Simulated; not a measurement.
Method: DFT PBE, scalar-relativistic, plane waves, PAW. Settings: cutoff 420 eV, Γ-centred meshes spaced at most about 0.3 Å⁻¹ (2π included), Gaussian smearing. No spin polarisation.

These are static total energies at zero pressure.

Two relaxed structures of BN:

1.

Space group P6_3mc (No. 186). a = 2.559 Å, b = 2.559 Å, c = 8.409 Å, α = 90.00°, β = 90.00°, γ = 120.00°
```tsv
atom	site	symmetry	x	y	z
B	2a	3m.	0.0000	0.0000	0.0934
B	2b	3m.	0.3333	0.6667	0.3441
N	2a	3m.	0.0000	0.0000	0.4067
N	2b	3m.	0.3333	0.6667	0.1558
```

2.

Space group R3m:H (No. 160). a = 2.512 Å, b = 2.512 Å, c = 12.538 Å, α = 90.00°, β = 90.00°, γ = 120.00°
| atom | site | symmetry | x | y | z |
| --- | --- | --- | --- | --- | --- |
| B | 3a | 3m | 0.6667 | 0.3333 | 0.3329 |
| N | 3a | 3m | 0.0000 | 0.0000 | 0.3329 |

Question: Which would you expect to be lower, and how large is the difference?

Answer: Cell 2 is lower, by 84 meV/atom. Cell 1 has space group P6_3mc (No. 186), 6.0 Å³/atom and a gap of 5.50 eV on its mesh; cell 2 has space group R3m (No. 160), 11.4 Å³/atom and a gap of 4.39 eV. Counting N atoms around B (those within 1.25 times the shortest such distance or 1.15 times the sum of covalent radii), cell 1 has B 4 and cell 2 has B 3. In cell 1, around B on its first site lie 4 N at 1.57 Å; around B on its second site lie 4 N at 1.57–1.58 Å; N on its first site has 4 B at 1.57 Å; 1 more site not described. In cell 2, around B lie 3 N at 1.45 Å; around N lie 3 B at 1.45 Å. Origin: cell 1, invented; cell 2, reached from a Materials Project cell. Shaken at random and relaxed again, cell 1 came back. Shaken at random and relaxed again, cell 2 came back. The lowest form computed isn't among them: it has the hexagonal BN type, space group P6_3/mmc (No. 194), 11.4 Å³/atom, is reached from a Materials Project cell and lies under 1 meV/atom below the best shown. Checks on cell 1: no imaginary mode at Γ (other wave vectors untested). Checks on cell 2: phonons real on a 4×4×2 q mesh, imaginary between its points (to 20i cm⁻¹, which can come from the interpolation).

No dispersion correction is applied, so the spacing and binding between layers, chains or molecules are poorly described (R3m), and this can change margins and order among such cells. Kohn–Sham gaps at this level usually fall short of measured ones. Some candidate types were left out of the draw beforehand, so a known form may be missing.

The lower energy of the layered cell reflects two ways of satisfying the same polar bond. In the planar sheets, boron forms three σ bonds and its empty p orbital accepts π density from nitrogen, giving contacts of 1.45 Å. The tetrahedral network, a 4H stacking intermediate between zinc blende and wurtzite, gives up this π bonding for a fourth σ bond, and its bonds lengthen to 1.57–1.58 Å. Its wider gap fits the loss of the π and π* states that bound the gap in the sheets.

The layered cell's c axis of 12.538 Å is far longer than in real rhombohedral BN, as expected when interlayer attraction is missing. Sheets this far apart hardly sense their stacking, so the near-degeneracy with the hexagonal type doesn't establish a preferred sequence. The 84 meV/atom probably overstates the layered form's advantage, since the dense network would also gain dispersion energy, and dense and layered BN are known to be close in energy. The much smaller volume of the tetrahedral form means that compression favours it.
